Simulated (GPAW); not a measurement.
A run of GPAW 26.7.0 is set up as follows.

run.py

```python
from ase import Atoms
from ase.calculators.mixing import SumCalculator
from ase.filters import FrechetCellFilter
from ase.io import write
from ase.optimize import BFGS
from dftd3.ase import DFTD3
from gpaw import GPAW, PW, setup_paths

setup_paths.insert(0, '.')

atoms = Atoms(['W', 'C'],
              cell=[[2.9065, 0.0, 0.0],
                    [-1.45325, 2.5171028361, 0.0],
                    [0.0, 0.0, 2.8366]],
              scaled_positions=[[0.0, 0.0, 0.0],
                                [0.6666666667, 0.3333333333, 0.5]],
              pbc=True)

calc = GPAW(mode=PW(800),
            xc='PBEsol',
            kpts={'size': (9, 9, 8), 'gamma': True},
            occupations={'name': 'fermi-dirac', 'width': 0.05},
            nbands=19,
            convergence={'density': 1e-05, 'forces': 0.0001},
            maxiter=150,
            txt='gpaw.txt')
atoms.calc = SumCalculator([calc, DFTD3(method='pbesol', damping='d3zero')])
opt = BFGS(FrechetCellFilter(atoms), trajectory='relax.traj', logfile='-')
done = opt.run(fmax=0.02, steps=60)
calc.write('gs.gpw')
write('result.traj', atoms)
print('Converged:', done)
print('Cell:', atoms.cell.cellpar().round(4))
print('Volume:', round(atoms.get_volume(), 4))
print(atoms.get_scaled_positions().round(5))
```

Potentials or basis: PAW data sets generated in the run's folder for this functional, pw.

Run with:

```console
$ gpaw-setup -f PBEsol C W
$ OMP_NUM_THREADS=1 python run.py
```

Problem. Predict the dispersion energy per atom.

Solution. -0.292 eV.

Problem. What does it give for the relaxed volume?

Solution. 10.18 Å³/atom.

Problem. Predict the band gap on the k mesh.

Solution. None (metal or under the smearing width).

Problem. Estimate the space group after relaxing (to 0.05 Å).

Solution. P-6m2 (No. 187).

The path:
| step | energy change (eV) | largest force (eV/Å) | pressure (GPa) | volume (Å³) |
| --- | --- | --- | --- | --- |
| 1 | 0.0000 | 0.0000 | -7.69 | 20.75 |
| 2 | -0.0074 | 0.0000 | -3.51 | 20.53 |
| 3 | -0.0092 | 0.0000 | 0.07 | 20.35 |
| 4 | -0.0092 | 0.0000 | 0.02 | 20.35 |
| 5 | -0.0092 | 0.0000 | -0.01 | 20.35 |

Caveat: the real-space grid changes only in steps as the cell moves; pairwise dispersion overbinds metals, which lowers pressure and volume. Spin-orbit coupling is left out, which matters for the levels of W.

Time and hardware: the PBEsol+D3 cell relaxation behind this (2 atoms in its input) took 75 s of wall time on one thread of Arm Neoverse V1. The host was shared with other jobs, which can slow a run.
